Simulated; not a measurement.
How much do the gradients of SiC with Mn replacing C depend on the method?

Cell: a supercell of SiC (wurtzite type, P6_3mc) built from an entry of the Crystallography Open Database (COD), with the ions relaxed around the defect (PBE).

Space group P3m1 (No. 156); a = 6.1520, c = 10.0960 Å, γ = 120.00°.

| site | Wyckoff | site symmetry | x | y | z |
| --- | --- | --- | --- | --- | --- |
| Si1 | 1a | 3m. | 0.0000 | 0.0000 | 0.9774 |
| Si2 | 1a | 3m. | 0.0000 | 0.0000 | 0.4881 |
| Si3 | 3d | .m. | 0.0049 | 0.5024 | 0.0034 |
| Si4 | 3d | .m. | 0.9981 | 0.4991 | 0.5075 |
| Si9 | 3d | .m. | 0.1770 | 0.8230 | 0.2652 |
| Si10 | 3d | .m. | 0.1673 | 0.8327 | 0.7474 |
| Si15 | 1c | 3m. | 0.6667 | 0.3333 | 0.2504 |
| Si16 | 1c | 3m. | 0.6667 | 0.3333 | 0.7579 |
| Mn | 1a | 3m. | 0.0000 | 0.0000 | 0.1871 |
| C18 | 1a | 3m. | 0.0000 | 0.0000 | 0.6838 |
| C19 | 3d | .m. | 0.0004 | 0.5002 | 0.1889 |
| C20 | 3d | .m. | 0.9938 | 0.4969 | 0.6909 |
| C25 | 3d | .m. | 0.1727 | 0.8273 | 0.4507 |
| C26 | 3d | .m. | 0.1711 | 0.8289 | 0.9300 |
| C31 | 1c | 3m. | 0.6667 | 0.3333 | 0.4393 |
| C32 | 1c | 3m. | 0.6667 | 0.3333 | 0.9440 |

One atom of each set is listed.

First run. Method: Kohn–Sham DFT, PBE, plane waves and PAW, scalar-relativistic, collinear spin, 420 eV cutoff, Γ-centred 4×4×2 k-points, Fermi–Dirac smearing 0.01 eV, cell charge -2. Start moments as typed (μB): 5 on each Mn, none on the rest.

| site | V_zz (10²¹ V/m²) | η | m (μB) |
| --- | --- | --- | --- |
| Si1 | -5.81 | 0.00 | 0.00 |
| Si2 | 2.70 | 0.00 | 0.00 |
| Si3 | -0.81 | 0.27 | 0.00 |
| Si4 | -0.35 | 0.93 | 0.00 |
| Si9 | -4.31 | 0.13 | 0.00 |
| Si10 | -1.22 | 0.71 | 0.00 |
| Si15 | 0.60 | 0.00 | 0.00 |
| Si16 | -0.44 | 0.00 | 0.00 |
| Mn | -5.47 | 0.00 | 0.04 |
| C18 | -0.20 | 0.00 | 0.00 |
| C19 | 0.35 | 0.26 | 0.00 |
| C20 | -0.27 | 0.46 | 0.00 |
| C25 | -0.41 | 0.73 | 0.00 |
| C26 | 0.55 | 0.89 | 0.00 |

Second run. The same atoms and settings, except that the functional is r2SCAN and the cutoff is 500 eV.

(1) Given the first result, estimate the second.

Results:

(1) 

```csv
site,V_zz,η,change of V_zz,m (μB)
Si1,-6.38,0.00,-0.57,-0.01
Si2,2.79,0.00,+0.09,0.00
Si3,-0.82,0.31,-0.01,0.00
Si4,0.35,0.92,–,0.00
Si9,-4.55,0.13,-0.24,-0.01
Si10,-1.24,0.70,-0.02,0.00
Si15,0.63,0.00,+0.03,0.00
Si16,-0.39,0.00,+0.05,0.00
Mn,-8.30,0.00,-2.83,0.57
C18,-0.23,0.00,-0.03,0.00
C19,0.34,0.58,-0.01,0.01
C20,-0.29,0.42,-0.02,0.00
C25,-0.45,0.63,-0.04,0.00
C26,0.59,0.93,+0.04,0.00
```

The largest change of V_zz along a kept axis is on Mn, from -5.47 to -8.30. In per cent, |V_zz| changes by +3 to +10 on Si, +52 on Mn (all sites that start above 2). Where |V_zz| stays above 0.1 and the axes keep their order, η moves most on C19, from 0.26 to 0.58. On Si4 the largest principal value lies along another axis in the second run, so the two V_zz can't be compared directly. The table leaves out 2 of the 16 sites, with |V_zz| up to 0.08; their tensors move by 0.02 at most along any direction. The statements above cover all sites. The absolute magnetisation of the cell goes from 0.1 to 1.0 μB.

The defect repeats with the cell of 32 atoms, so it feels its images: sites between two images don't show the values beside a lone defect, and zeros or small values of η there can come from the images' arrangement. C and Si carry a gradient in the pure host already, so the values there aren't the defect's effect alone. The relaxation keeps the site symmetry 3m of the start, so the impurity can move only along its axis; a distortion that would localise the partly filled state isn't explored. A uniform background compensates the cell's charge. The defect cell has no gap above 0.1 eV on its mesh, so the values can hang on the smearing and the k-mesh. The run lost most of its start moments on Mn; a state with other moments may lie lower.
For the first run: The cell keeps the host's lattice, where the PBE pressure is 8 GPa (in a charged cell this depends on the convention for the mean potential).
For the second run: The program didn't check the stability of this electronic state in full, so a lower one may lie near.

Cost: of two timed runs behind this (inputs of 32 atoms), the shorter needed 6.5 min of wall time and the longer 8.1 min, on one thread of Arm Neoverse V2. Launch command: `dft run input.yaml --threads 1 --pin off --max-ram 3072MiB --backend cpu --events-out ev --progress --plain --runs-dir out`. The machines were shared, so the times are rough. The program was a development build.
